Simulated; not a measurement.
## TaRu: a vibration from a frozen displacement

Computed with an electronic-structure code, DFT PBEsol, scalar-relativistic, plane waves, PAW. The runs took a 420 eV cutoff, a Γ-centred 16×16×14 mesh and Gaussian smearing (0.15 eV). Spin–orbit coupling is left out, which matters for the heavy elements here. No spin polarisation. Energies are free energies at this smearing, counted from the undisturbed cell; pressure is positive in compression.

Zero of the scan (as given, not relaxed at this level; it stands at -5.2 GPa, and it needn't be the usual structure):

```
Ta Ru
1.0
     3.05300    0.00000    0.00000
     0.00000    3.05300    0.00000
     0.00000    0.00000    3.38900
Ta Ru
1 1
Direct
  0.50000 0.50000 0.50000
  0.00000 0.00000 0.00000
```

Every Ta atom is moved by x along the Cartesian unit vector (0.707, -0.707, 0.000); the cell and all other atoms stay fixed. The cell's volume is 31.59 Å³; the moved atoms weigh 180.948 u together and the others 101.070 u. Some rows repeat others by symmetry and weren't run.

```csv
x (Å),ΔE (meV/cell),total force on the moved atoms along the move (eV/Å),pressure (GPa)
-0.1000,25.40,0.5134,-4.4359
-0.0875,19.40,0.4470,-4.6065
-0.0750,14.22,0.3816,-4.7542
-0.0625,9.86,0.3168,-4.8792
-0.0500,6.30,0.2526,-4.9814
-0.0375,3.54,0.1889,-5.0608
-0.0250,1.57,0.1257,-5.1176
-0.0125,0.39,0.0628,-5.1516
0.0000,0.00,0.0000,-5.1630
0.0125,0.39,-0.0628,-5.1516
0.0250,1.57,-0.1257,-5.1176
0.0375,3.54,-0.1889,-5.0608
0.0500,6.30,-0.2526,-4.9814
0.0625,9.86,-0.3168,-4.8792
0.0750,14.22,-0.3816,-4.7542
0.0875,19.40,-0.4470,-4.6065
0.1000,25.40,-0.5134,-4.4359
```

Q: What frequency belongs to this motion?

A: The force constant is k = −dF/dx = 5.023 eV/Å², from the parabola through x = -0.0125, 0 and 0.0125. In every cell the moved atoms swing against the rest, so the mass is μ = m₁m₂/(m₁ + m₂) = 64.848 u, and ν̃ = 521.5 cm⁻¹ × √(|k|/μ) = 145 cm⁻¹, at this cell's pressure of -5.2 GPa. To first order in x, and within 1 %, the force on every atom lies along the move and, within each of the two groups, in proportion to the atom's mass, so this is itself a mode at the zone centre of this cell.

Q: How far does the harmonic law reach?

A: At x = -0.100 Å, kx²/2 = 25.12 meV against the computed 25.40 meV (+1.1 %): the well is still close to harmonic there.

In a metal these slopes depend on the k mesh and the smearing.

The undisplaced arrangement is a true minimum along this path: the energy rises on both sides and the force always pulls Ta back, with no sign of an off-centre well. The restoring force probably comes from directional Ta-Ru d-d bonding together with short-range repulsion, since the move shortens some unlike-atom contacts while stretching others. The repulsion grows faster than linearly, which would explain the slight hardening at the largest displacements.

The pressure carries further information. It becomes less negative as the atoms move either way, which means that the force constant grows when the cell is compressed at fixed shape. As the cell is under tension, shrinking it uniformly towards zero pressure should raise the frequency above 145 cm⁻¹. By tetragonal symmetry, the same harmonic frequency holds for any direction in the basal plane, but not for motion along the c axis.

TaRu is known for martensitic transformations, and a stable optical mode at the zone centre doesn't rule out an instability towards shear or towards a shuffle that enlarges the cell.

Timing: 9 of the runs behind this (PBEsol single point; inputs of 2 atoms) took 11 to 54 s of wall time each (median 50 s), on one thread of Arm Neoverse V2 or Intel Xeon at 2.5 GHz (Skylake/Cascade Lake). Launch command: `dft run input.yaml --threads 1 --pin off --max-ram 2560MiB --backend cpu --events-out ev --progress --plain --runs-dir out`. The hosts were shared, so the times are rough. The program was a development build.
